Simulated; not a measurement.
SiO₂ (R32) from a database structure was relaxed with 3 functionals in a plane-wave code, cell and atoms free, the symmetry of the start kept (meshes: PBE 4×4×4, r2SCAN 4×4×4, PBEsol 4×4×4). No spin polarisation and no zero-point or thermal motion.

The r2SCAN result:
Space group R32:H (No. 155). a = 7.956 Å, b = 7.956 Å, c = 7.849 Å, α = 90.00°, β = 90.00°, γ = 120.00°

| atom | site | symmetry | x | y | z |
| --- | --- | --- | --- | --- | --- |
| Si | 9e | .2 | 0.2153 | 0.0000 | 0.5000 |
| O | 9e | .2 | 0.8096 | 0.0000 | 0.5000 |
| O | 9d | .2 | 0.6667 | 0.6673 | 0.3333 |

Space group R32 (No. 155), trigonal; conventional cell a = 7.956 Å, c = 7.849 Å, 15.94 Å³ an atom. Si has 4 O at 1.61–1.62 Å; O has 2 Si at 1.62 Å; O has 2 Si at 1.61 Å.

Problem. Order the functionals by the relaxed volume, smallest first.
A. r2SCAN
B. PBEsol
C. PBE

Solution. A (15.94 Å³/atom), B (16.12 Å³/atom), C (16.37 Å³/atom).

Problem. What lattice does PBE give?

Solution. a = 8.040 Å, c = 7.896 Å; the volume differs by +2.7 % from r2SCAN's. Si has 4 O at 1.62–1.64 Å; O has 2 Si at 1.64 Å; O has 2 Si at 1.62 Å.

Problem. How does the cell change with PBEsol?

Solution. a = 7.996 Å, c = 7.862 Å; the volume differs by +1.2 % from r2SCAN's. Si is surrounded by 4 O at 1.62–1.63 Å; O is surrounded by 2 Si at 1.63 Å; O is surrounded by 2 Si at 1.62 Å.

Problem. Held at the r2SCAN cell, what mean stress does PBE find, and does its sign point to its own minimum?

Solution. Yes. PBE +4.04 GPa, and its relaxed volume is +2.7 % from r2SCAN's. Compression counts positive, so a positive stress asks for a larger cell.

Wall times with 9 atoms in the input: PBE band structure, 5 s; PBEsol relaxation, 7.9 s; PBE relaxation, 7.9 s; r2SCAN relaxation, 16 s. They ran on 4 threads of Intel Xeon 6975P-C (Granite Rapids). Launch command: `dft run input.yaml --threads 4 --pin off --max-ram 6451MiB --backend cpu --events-out ev --progress --plain --runs-dir out`. Each time covers all that its run computed. The hosts were shared, so the times are rough. The program was a development build.
